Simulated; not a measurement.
Debugging a formation energy from the elements of TiPd and its elements (unnamed code's Python interface).

The script, `formation.py`:
```python
"""Is TiPd bound against its elements, after relaxing cells and atoms."""

from collections import Counter
import warnings

import dft
import numpy as np


def solve(name, crystal):
    calc = (
        crystal.calculation()
        .functional(dft.Functional.PBESOL)
        .basis(19 * dft.Ha)
        .kpoints(spacing=0.27)
        .occupations("cold", width=0.05)
        .stress()
    )
    if name in {"Ti", "Pd"}:
        calc = calc.functional("lda")
    calc = calc.relax(force_tolerance=0.02, max_steps=30, cell=True)
    return calc.run()


def counts(outcome):
    return Counter(site.symbol for site in outcome.lattice.sites)

def formation_energy(outcome, mu):
    n = counts(outcome)
    return (outcome.report["energy_sigma0_ev"] - sum(k * mu[element] for element, k in n.items())) / sum(n.values())


def volume_per_atom(outcome):
    return abs(np.linalg.det(outcome.lattice.cell_ang)) / len(outcome.lattice.sites)

warnings.simplefilter("ignore")

phases = {}
tipd = (
    dft.Lattice.cubic(3.18)
    .space_group(221)
    .atom("Ti", (0.5, 0.5, 0.5))
    .atom("Pd", (0.0, 0.0, 0.0))
)
phases["TiPd"] = tipd
ti = (
    dft.Lattice.from_parameters(2.95, 2.95, 4.68, alpha=90.0, beta=90.0, gamma=120.0)
    .atom("Ti", (1 / 3, 2 / 3, 0.25))
    .atom("Ti", (2 / 3, 1 / 3, 0.75))
)
phases["Ti"] = ti
pd = (
    dft.Lattice.fcc(3.893)
    .space_group(225)
    .atom("Pd", (0.0, 0.0, 0.0))
    .primitive()
)
phases["Pd"] = pd

done = {name: solve(name, crystal) for name, crystal in phases.items()}

# chemical potentials of the elements at zero temperature
references = {"Ti": "Ti", "Pd": "Pd"}
mu = {element: done[name].report["energy_sigma0_ev"] / len(done[name].lattice.sites) for element, name in references.items()}

target = done["TiPd"]
heat = formation_energy(target, mu)
for element, value in mu.items():
    print(f"mu({element}) = {value:.4f} eV from {references[element]}, {volume_per_atom(done[references[element]]):.2f} A^3/atom")
print(f"formation energy of TiPd: {heat:.4f} eV/atom = {96.4853 * heat:.1f} kJ/mol of atoms")
```

```console
$ python formation.py
mu(Ti) = -2450.3038 eV from Ti, 16.07 A^3/atom
mu(Pd) = -6844.5677 eV from Pd, 14.18 A^3/atom
formation energy of TiPd: -43.3121 eV/atom = -4179.0 kJ/mol of atoms
```

The script ran to its end, but the result can't be trusted. Why?

The fault: the reference phases are run under another functional than the compound. Mended:

```diff
--- before
+++ after
@@ -18,4 +18,2 @@
     )
-    if name in {"Ti", "Pd"}:
-        calc = calc.functional("lda")
     calc = calc.relax(force_tolerance=0.02, max_steps=30, cell=True)
```

With that change:

```console
$ python formation.py
mu(Ti) = -2473.8976 eV from Ti, 16.71 A^3/atom
mu(Pd) = -6906.6321 eV from Pd, 14.57 A^3/atom
formation energy of TiPd: -0.4829 eV/atom = -46.6 kJ/mol of atoms
```

Reading the output:
- Absolute energies stand on the zero of these potentials, so only differences at equal settings mean something.
- For the metals among these phases the mesh is modest: differences between phases can be off by up to 40 meV an atom.
- This is a high-temperature or high-pressure form, not the ambient phase.
- The cells come from databases of deposited and of computed structures, and not all need be stable phases.
- The compound is the structure given, not necessarily its lowest; energies are at zero temperature, with no correction for gases. A semilocal functional's error on such energies is often 0.05 to 0.1 eV an atom, and 0.1 to 0.3 eV against gases such as O2 or F2.
- It ran for 15 s on 1 thread of Arm Neoverse V2, on a shared host, peak memory 0.42 GiB.
